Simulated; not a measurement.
Runs of the program on EuMg2Bi2. It takes space group P-3m1 (No. 164, trigonal). Conventional cell: a = 4.772 Å, b = 4.772 Å, c = 7.837 Å, α = 90.00°, β = 90.00°, γ = 120.00°. Bi (site symmetry 3m) has 4 Mg at 2.92 to 2.96 Å as nearest neighbours. Eu (site symmetry -3m) is surrounded by 6 Bi at 3.38 Å. Around Mg (site symmetry 3m) lie 4 Bi at 2.92 to 2.96 Å.

```tsv
task	level	cell	smearing	gap on the mesh (eV)	pressure (GPa)	moment (μB)	relaxed volume (Å³/atom)	largest force (eV/Å)
relaxation of cell and atoms	revPBE+D4	relaxed	fermi-dirac 0.05 eV	-	0.0	7.00	(b)	-
single point	PBE	as given	gaussian 0.015 eV	none	(a)	7.00	-	0.18
relaxation of cell and atoms	revPBE+D3(BJ)	relaxed	fermi-dirac 0.05 eV	none	0.0	7.00	29.65	-
relaxation of cell and atoms	BLYP+D3(BJ)	relaxed	fermi-dirac 0.05 eV	-	0.0	7.00	29.43	0.01
relaxation of cell and atoms	BLYP+D4	relaxed	fermi-dirac 0.05 eV	-	0.0	7.00	30.87	-
relaxation of cell and atoms	RPBE+D4	relaxed	fermi-dirac 0.05 eV	-	0.0	7.00	30.61	-
```

Alike in all rows: potentials or basis built-in PAW; spin collinear, ferromagnetic start; k mesh 7 × 7 × 4; cutoff (eV) 420.

Fill in the values left out.

(a) 1.2; (b) 30.72.

Caveats: spin-orbit coupling is left out, which moves the levels of the heavy elements; without U or exact exchange the f levels are misplaced, which can close gaps and shift moments and volumes; the plane-wave basis is chosen anew once the cell has moved, so the energies of steps on either side of that aren't comparable (some runs); the PAW data sets come from PBE, with cores solved anew for the run's functional, which leaves a small shift of forces and pressure (some runs); pairwise dispersion overbinds metals, which lowers pressure and volume (some runs).

A k mesh can miss the band edges, and the runs leave out spin-orbit coupling on Bi, Eu.

A gap of «none» marks a metal or a gap under the smearing width.

Wall time of the runs with 5 atoms in the input: PBE single point, 13 s; revPBE+D4 cell relaxation, 23 s; RPBE+D4 cell relaxation, 24 s; revPBE+D3(BJ) cell relaxation, 25 s; BLYP+D4 cell relaxation, 35 s; BLYP+D3(BJ) cell relaxation, 39 s. They ran on 2 threads of AMD EPYC 9R45 (Zen 5) or Intel Xeon 6975P-C (Granite Rapids). Launch command: `dft run input.yaml --threads 2 --pin off --max-ram 5632MiB --backend cpu --events-out ev --progress --plain --runs-dir out`. The times give a sense of scale, and aren't a controlled comparison. The hosts were shared, so the times are rough. The program was a development build.
